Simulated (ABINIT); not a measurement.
# ZrS (Fm-3m) in ABINIT: further runs

Aim: see how the results for ZrS move with the level of theory and the settings. Levels: BP86+D3(BJ), BP86+D2. Tasks: equation of state.

Everything below comes from runs of ABINIT 10.8.3 (patched build). Logs are shortened: lines on timing, memory, paths and dates and some standing lists are left out, and cuts for length are marked. The log counts tension as positive stress, the text compression.

## (1) The crystal as given

It takes space group Fm-3m (No. 225, cubic). Conventional cell: a = 5.250 Å, b = 5.250 Å, c = 5.250 Å, α = 90.00°, β = 90.00°, γ = 90.00°. Around Zr (site symmetry m-3m) lie 6 S at 2.62 Å. S (site symmetry m-3m) is surrounded by 6 Zr at 2.62 Å.

## (2) Equation of state, BP86+D3(BJ)

File run.abi:

```
# Datasets: one volume each
ndtset 7
getwfk -1
scalecart1 3*0.9795861087
scalecart2 3*0.9864848297
scalecart3 3*0.9932883884
scalecart4 3*1.0000000000
scalecart5 3*1.0066227096
scalecart6 3*1.0131594038
scalecart7 3*1.0196128224

# Pseudopotentials
pp_dirpath "./"
pseudos "Zr.GGA_PBE-JTH.xml, S.GGA_PBE-JTH.xml"

# Structure
acell 3*1.0
rprim
     0.0000000000     4.9605310771     4.9605310771
     4.9605310771     0.0000000000     4.9605310771
     4.9605310771     4.9605310771     0.0000000000
ntypat 2
znucl 40 16
natom 2
typat 1 2
xred
     0.0000000000     0.0000000000     0.0000000000
     0.5000000000     0.5000000000     0.5000000000

# Plane-wave basis
ecut 20.0
pawecutdg 40.0

# k points
kptopt 1
ngkpt 9 9 9
nshiftk 1
shiftk 0.0 0.0 0.0

# Exchange and correlation
ixc -106132
vdw_xc 7

# Bands and occupations
nband 13
occopt 3
tsmear 0.05 eV

# SCF cycle
nstep 100
tolvrs 1.0e-9

# Output
iomode 3
prtwf 1
prtden 0
prteig 0
prtebands 0
```

Potentials or basis: JTH PAW PBE v2.0.

Started as:

```sh
$ abinit run.abi > log 2>&1
```

run.abo:

```text
.Version 10.8.3 of ABINIT
 DATASET    1 : space group Fm -3 m (#225); Bravais cF (face-center cubic)
================================================================================
 Values of the parameters that define the memory need for DATASET  1.
     intxc =       0    ionmov =       0      iscf =      17    lmnmax =      18
     lnmax =       6     mgfft =      30  mpssoang =       3    mqgrid =    3001
     natom =       2  nloc_mem =       2    nspden =       1   nspinor =       1
    nsppol =       1      nsym =      48    n1xccc =       1    ntypat =       2
    occopt =       3   xclevel =       2
       mpw =        1002          nfft =       27000          nkpt =          35
 PAW method is used; the additional fine FFT grid is defined by:
   mgfftf=        40    nfftf =     64000
================================================================================
================================================================================
[... 71 lines left out ...]
 DATASET    7 : space group Fm -3 m (#225); Bravais cF (face-center cubic)
================================================================================
 Values of the parameters that define the memory need for DATASET  7.
     intxc =       0    ionmov =       0      iscf =      17    lmnmax =      18
     lnmax =       6     mgfft =      30  mpssoang =       3    mqgrid =    3001
     natom =       2  nloc_mem =       2    nspden =       1   nspinor =       1
    nsppol =       1      nsym =      48    n1xccc =       1    ntypat =       2
    occopt =       3   xclevel =       2
       mpw =        1125          nfft =       27000          nkpt =          35
 PAW method is used; the additional fine FFT grid is defined by:
   mgfftf=        45    nfftf =     91125
================================================================================
================================================================================

--------------------------------------------------------------------------------
------------- Echo of variables that govern the present computation ------------
--------------------------------------------------------------------------------
 -outvars: echo values of preprocessed input variables --------
            acell      1.0000000000E+00  1.0000000000E+00  1.0000000000E+00 Bohr
              amu      9.12240000E+01  3.20660000E+01
             ecut      2.00000000E+01 Hartree
           getwfk          -1
              ixc     -106132
           jdtset        1    2    3    4    5    6    7
         kptrlatt        9    0    0      0    9    0      0    0    9
          kptrlen1     6.18483759E+01
          kptrlen2     6.22839422E+01
          kptrlen3     6.27135002E+01
          kptrlen4     6.31372529E+01
          kptrlen5     6.35553926E+01
          kptrlen6     6.39681015E+01
          kptrlen7     6.43755527E+01
            natom           2
            nband          13
           ndtset           7
            ngfft          30      30      30
          ngfftdg1         40      40      40
          ngfftdg2         40      40      40
          ngfftdg3         40      40      40
          ngfftdg4         40      40      40
          ngfftdg5         45      45      45
          ngfftdg6         45      45      45
          ngfftdg7         45      45      45
             nkpt          35
            nstep         100
             nsym          48
           ntypat           2
           occopt           3
        pawecutdg      4.00000000E+01 Hartree
         pawxcdev           0
           prtden           0
        prtebands           0
           prteig           0
            rprim1     0.0000000000E+00  4.8592673349E+00  4.8592673349E+00
                       4.8592673349E+00  0.0000000000E+00  4.8592673349E+00
                       4.8592673349E+00  4.8592673349E+00  0.0000000000E+00
            rprim2     0.0000000000E+00  4.8934886548E+00  4.8934886548E+00
                       4.8934886548E+00  0.0000000000E+00  4.8934886548E+00
                       4.8934886548E+00  4.8934886548E+00  0.0000000000E+00
            rprim3     0.0000000000E+00  4.9272379192E+00  4.9272379192E+00
                       4.9272379192E+00  0.0000000000E+00  4.9272379192E+00
                       4.9272379192E+00  4.9272379192E+00  0.0000000000E+00
            rprim4     0.0000000000E+00  4.9605310771E+00  4.9605310771E+00
                       4.9605310771E+00  0.0000000000E+00  4.9605310771E+00
                       4.9605310771E+00  4.9605310771E+00  0.0000000000E+00
            rprim5     0.0000000000E+00  4.9933832339E+00  4.9933832339E+00
                       4.9933832339E+00  0.0000000000E+00  4.9933832339E+00
                       4.9933832339E+00  4.9933832339E+00  0.0000000000E+00
            rprim6     0.0000000000E+00  5.0258087086E+00  5.0258087086E+00
                       5.0258087086E+00  0.0000000000E+00  5.0258087086E+00
                       5.0258087086E+00  5.0258087086E+00  0.0000000000E+00
            rprim7     0.0000000000E+00  5.0578210921E+00  5.0578210921E+00
                       5.0578210921E+00  0.0000000000E+00  5.0578210921E+00
                       5.0578210921E+00  5.0578210921E+00  0.0000000000E+00
          spgroup         225
           tolvrs      1.00000000E-09
           tsmear      1.83746611E-03 Hartree
            typat      1  2
           useylm           1
           vdw_xc           7
           xangst1     0.0000000000E+00  0.0000000000E+00  0.0000000000E+00
                       2.5714135336E+00  2.5714135336E+00  2.5714135336E+00
           xangst2     0.0000000000E+00  0.0000000000E+00  0.0000000000E+00
                       2.5895226762E+00  2.5895226762E+00  2.5895226762E+00
           xangst3     0.0000000000E+00  0.0000000000E+00  0.0000000000E+00
                       2.6073820178E+00  2.6073820178E+00  2.6073820178E+00
           xangst4     0.0000000000E+00  0.0000000000E+00  0.0000000000E+00
                       2.6249999982E+00  2.6249999982E+00  2.6249999982E+00
           xangst5     0.0000000000E+00  0.0000000000E+00  0.0000000000E+00
                       2.6423846109E+00  2.6423846109E+00  2.6423846109E+00
           xangst6     0.0000000000E+00  0.0000000000E+00  0.0000000000E+00
                       2.6595434331E+00  2.6595434331E+00  2.6595434331E+00
           xangst7     0.0000000000E+00  0.0000000000E+00  0.0000000000E+00
                       2.6764836570E+00  2.6764836570E+00  2.6764836570E+00
            xcart1     0.0000000000E+00  0.0000000000E+00  0.0000000000E+00
                       4.8592673349E+00  4.8592673349E+00  4.8592673349E+00
            xcart2     0.0000000000E+00  0.0000000000E+00  0.0000000000E+00
                       4.8934886548E+00  4.8934886548E+00  4.8934886548E+00
            xcart3     0.0000000000E+00  0.0000000000E+00  0.0000000000E+00
                       4.9272379192E+00  4.9272379192E+00  4.9272379192E+00
            xcart4     0.0000000000E+00  0.0000000000E+00  0.0000000000E+00
                       4.9605310771E+00  4.9605310771E+00  4.9605310771E+00
            xcart5     0.0000000000E+00  0.0000000000E+00  0.0000000000E+00
                       4.9933832339E+00  4.9933832339E+00  4.9933832339E+00
            xcart6     0.0000000000E+00  0.0000000000E+00  0.0000000000E+00
                       5.0258087086E+00  5.0258087086E+00  5.0258087086E+00
            xcart7     0.0000000000E+00  0.0000000000E+00  0.0000000000E+00
                       5.0578210921E+00  5.0578210921E+00  5.0578210921E+00
             xred      0.0000000000E+00  0.0000000000E+00  0.0000000000E+00
                       5.0000000000E-01  5.0000000000E-01  5.0000000000E-01
            znucl       40.00000   16.00000

================================================================================

 chkinp: Checking input parameters for consistency, jdtset=   1.

 chkinp: Checking input parameters for consistency, jdtset=   2.

 chkinp: Checking input parameters for consistency, jdtset=   3.

 chkinp: Checking input parameters for consistency, jdtset=   4.
[... 27 lines left out ...]
 getcut: wavevector=  0.0000  0.0000  0.0000  ngfft=  30  30  30
         ecut(hartree)=     20.000   => boxcut(ratio)=   2.17089

 Fine grid specifications (used for densities):

 getcut: wavevector=  0.0000  0.0000  0.0000  ngfft=  40  40  40
         ecut(hartree)=     40.000   => boxcut(ratio)=   2.04446

--- Pseudopotential description ------------------------------------------------
- pspini: atom type   1  psp file is ./Zr.GGA_PBE-JTH.xml
 Pseudopotential format is: paw10
 basis_size (lnmax)=  6 (lmn_size= 18), orbitals=   0   0   1   1   2   2
 Spheres core radius: rc_sph= 2.22030268
 Shapefunction is BESSEL type: shapef(r,l)=aa(1,l)*jl(q(1,l)*r)+aa(2,l)*jl(q(2,l)*r)
 Radius for shape functions =  2.22030268
 Compensation charge density is not taken into account in XC energy/potential

- pspini: atom type   2  psp file is ./S.GGA_PBE-JTH.xml
 Pseudopotential format is: paw10
 basis_size (lnmax)=  4 (lmn_size=  8), orbitals=   0   0   1   1
 Spheres core radius: rc_sph= 1.90380259
 Shapefunction is SIN type: shapef(r)=[sin(pi*r/rshp)/(pi*r/rshp)]**2
 Radius for shape functions =  1.40128485
 Compensation charge density is not taken into account in XC energy/potential

   3.39016344E+02                                ecore*ucvol(ha*bohr**3)
--------------------------------------------------------------------------------

[... 7 lines left out ...]

     iter   Etot(hartree)      deltaE(h)  residm     nres2
 ETOT  1  -57.981337303462    -5.798E+01 3.641E-01 6.474E+00
 ETOT  2  -58.051934251411    -7.060E-02 1.592E-02 8.882E-01
 ETOT  3  -58.052041555296    -1.073E-04 2.110E-03 2.153E-01
 ETOT  4  -58.052056358723    -1.480E-05 2.491E-03 1.184E-03
 ETOT  5  -58.052059697765    -3.339E-06 6.265E-04 3.000E-04
 ETOT  6  -58.052059177347     5.204E-07 6.431E-04 8.080E-06
 ETOT  7  -58.052059150826     2.652E-08 1.263E-04 5.474E-07
 ETOT  8  -58.052059152406    -1.580E-09 1.264E-04 4.304E-08
 ETOT  9  -58.052059152353     5.217E-11 7.063E-05 9.964E-09
 ETOT 10  -58.052059152345     8.704E-12 4.832E-05 2.224E-10
[... 1209 lines left out ...]
 Cartesian components of stress tensor (hartree/bohr^3)
  sigma(1 1)=  5.72402190E-04  sigma(3 2)=  0.00000000E+00
  sigma(2 2)=  5.72402190E-04  sigma(3 1)=  0.00000000E+00
  sigma(3 3)=  5.72402190E-04  sigma(2 1)=  0.00000000E+00

-Cartesian components of stress tensor (GPa)         [Pressure= -1.6841E+01 GPa]
- sigma(1 1)=  1.68406539E+01  sigma(3 2)=  0.00000000E+00
- sigma(2 2)=  1.68406539E+01  sigma(3 1)=  0.00000000E+00
- sigma(3 3)=  1.68406539E+01  sigma(2 1)=  0.00000000E+00

== END DATASET(S) ==============================================================
================================================================================

 -outvars: echo values of variables after computation  --------
            acell      1.0000000000E+00  1.0000000000E+00  1.0000000000E+00 Bohr
           etotal1    -5.8052059152E+01
           etotal2    -5.8051211728E+01
           etotal3    -5.8049915723E+01
           etotal4    -5.8048227533E+01
           etotal5    -5.8046182940E+01
           etotal6    -5.8043832718E+01
           etotal7    -5.8041198611E+01
            fcart1    -0.0000000000E+00 -0.0000000000E+00 -0.0000000000E+00
                      -0.0000000000E+00 -0.0000000000E+00 -0.0000000000E+00
            fcart2    -0.0000000000E+00 -0.0000000000E+00 -0.0000000000E+00
                      -0.0000000000E+00 -0.0000000000E+00 -0.0000000000E+00
            fcart3    -0.0000000000E+00 -0.0000000000E+00 -0.0000000000E+00
                      -0.0000000000E+00 -0.0000000000E+00 -0.0000000000E+00
            fcart4    -0.0000000000E+00 -0.0000000000E+00 -0.0000000000E+00
                      -0.0000000000E+00 -0.0000000000E+00 -0.0000000000E+00
            fcart5    -0.0000000000E+00 -0.0000000000E+00 -0.0000000000E+00
                      -0.0000000000E+00 -0.0000000000E+00 -0.0000000000E+00
            fcart6    -0.0000000000E+00 -0.0000000000E+00 -0.0000000000E+00
                      -0.0000000000E+00 -0.0000000000E+00 -0.0000000000E+00
            fcart7    -0.0000000000E+00 -0.0000000000E+00 -0.0000000000E+00
                      -0.0000000000E+00 -0.0000000000E+00 -0.0000000000E+00
            rprim1     0.0000000000E+00  4.8592673349E+00  4.8592673349E+00
[... 30 lines left out ...]
           strten6     5.1937417929E-04  5.1937417929E-04  5.1937417929E-04
                       0.0000000000E+00  0.0000000000E+00  0.0000000000E+00
           strten7     5.7240218999E-04  5.7240218999E-04  5.7240218999E-04
                       0.0000000000E+00  0.0000000000E+00  0.0000000000E+00
           xangst1     0.0000000000E+00  0.0000000000E+00  0.0000000000E+00
                       2.5714135336E+00  2.5714135336E+00  2.5714135336E+00
           xangst2     0.0000000000E+00  0.0000000000E+00  0.0000000000E+00
                       2.5895226762E+00  2.5895226762E+00  2.5895226762E+00
           xangst3     0.0000000000E+00  0.0000000000E+00  0.0000000000E+00
                       2.6073820178E+00  2.6073820178E+00  2.6073820178E+00
           xangst4     0.0000000000E+00  0.0000000000E+00  0.0000000000E+00
                       2.6249999982E+00  2.6249999982E+00  2.6249999982E+00
           xangst5     0.0000000000E+00  0.0000000000E+00  0.0000000000E+00
                       2.6423846109E+00  2.6423846109E+00  2.6423846109E+00
           xangst6     0.0000000000E+00  0.0000000000E+00  0.0000000000E+00
                       2.6595434331E+00  2.6595434331E+00  2.6595434331E+00
           xangst7     0.0000000000E+00  0.0000000000E+00  0.0000000000E+00
                       2.6764836570E+00  2.6764836570E+00  2.6764836570E+00
             xred      0.0000000000E+00  0.0000000000E+00  0.0000000000E+00
                       5.0000000000E-01  5.0000000000E-01  5.0000000000E-01
 Calculation completed.
```

Run time: 95 s. Hardware: 1 thread of Arm Neoverse V2, shared host; peak memory 0.16 GiB.

Results:

- Equilibrium volume: 16.59 Å³/atom (rough: see the caveat)
- Bulk modulus: 158 GPa (rough)

Energy against volume, from the lowest point:
```
volume (Å³/atom)  energy (meV/atom)
          17.003               0.00
          17.364              11.53
          17.726              29.16
          18.088              52.13
          18.450              79.95
          18.811             111.93
          19.173             147.77
```

Caveat: pressures at fixed basis lie under the slope of the energies; the minimum lies near or beyond the end of the volumes run; the PAW data sets were made with another functional, which shifts forces and pressure a little.

[end of part 1 of 2]
